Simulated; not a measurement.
Clean, relaxed (100) surface of WC, space group P-6m2 (No. 187) (top face towards +c; atoms held fixed, by place in the list: 1, 2, 3, 4, 5, 6, 7, 8, 9, 10, 11, 12):

```yaml
crystal:
  lattice:
    - [5.66533, 0.00000, 0.00000]
    - [0.00000, 5.80381, 0.00000]
    - [0.00000, 0.00000, 22.86396]
  atoms:
    - { symbol: C, position: [0.25000, 0.00000, 0.37176] }
    - { symbol: C, position: [0.25000, 0.50000, 0.37176] }
    - { symbol: C, position: [0.75000, 0.00000, 0.37176] }
    - { symbol: C, position: [0.75000, 0.50000, 0.37176] }
    - { symbol: W, position: [0.00000, 0.75000, 0.40840] }
    - { symbol: W, position: [0.00000, 0.25000, 0.40840] }
    - { symbol: W, position: [0.50000, 0.75000, 0.40840] }
    - { symbol: W, position: [0.50000, 0.25000, 0.40840] }
    - { symbol: C, position: [0.25000, 0.75000, 0.48168] }
    - { symbol: C, position: [0.25000, 0.25000, 0.48168] }
    - { symbol: C, position: [0.75000, 0.75000, 0.48168] }
    - { symbol: C, position: [0.75000, 0.25000, 0.48168] }
    - { symbol: W, position: [0.00000, 0.50000, 0.51868] }
    - { symbol: W, position: [0.00000, 0.00000, 0.51868] }
    - { symbol: W, position: [0.50000, 0.50000, 0.51868] }
    - { symbol: W, position: [0.50000, 0.00000, 0.51868] }
    - { symbol: C, position: [0.25000, 0.50000, 0.59262] }
    - { symbol: C, position: [0.25000, 0.00000, 0.59262] }
    - { symbol: C, position: [0.75000, 0.50000, 0.59262] }
    - { symbol: C, position: [0.75000, 0.00000, 0.59262] }
    - { symbol: W, position: [0.00000, 0.25000, 0.62704] }
    - { symbol: W, position: [0.00000, 0.75000, 0.62704] }
    - { symbol: W, position: [0.50000, 0.25000, 0.62704] }
    - { symbol: W, position: [0.50000, 0.75000, 0.62704] }
```

These are results of an electronic-structure code, DFT PBE+D3(BJ), scalar-relativistic, plane waves, PAW, not measurements. Plane waves to 420 eV, a k mesh through Γ of 5×5×1 on the computed 24-atom cell and Gaussian smearing (0.10 eV); no spin polarisation. A dipole correction removes the field between periodic images along c.

E_ads counts from the clean slab and the free adsorbate (spin-polarised where it has unpaired electrons); negative means bound. With the adsorbate the cell is lengthened along c to keep the vacuum.

(1) ZnCH3 is put on the top face (one adsorbate per 32.9 Å²) at each of these sites and relaxed. Order them from strongest to weakest binding.
A. top (W) at (0.50, 0.75)
B. hollow (W-W) at (0.25, 0.25)

Each end is the local minimum or symmetric point that its start leads to. The slab is only 5.9 Å thick, so the energies aren't converged with thickness.

The adsorbed runs have no spin polarisation, so weakly bound open-shell ends lie too high.

## Answers

(1) B (-3.31 eV), A (-3.04 eV).

Wall times, where recorded: PBE+D3(BJ) cell relaxation (2 atoms), 13 s on 4 threads; PBE+D3(BJ) relaxation (4 runs, 5 to 29 atoms), 79 s to 7.9 min each on 1 to 4 threads. They ran on various Arm Neoverse and Intel Xeon processors (where recorded). Launch command of the longest: `dft run input.yaml --threads 4 --pin off --max-ram 10240MiB --backend cpu --events-out ev --progress --plain --runs-dir out`. The times give a sense of scale, and aren't a controlled comparison. Some hosts were shared, and the program was a development build.
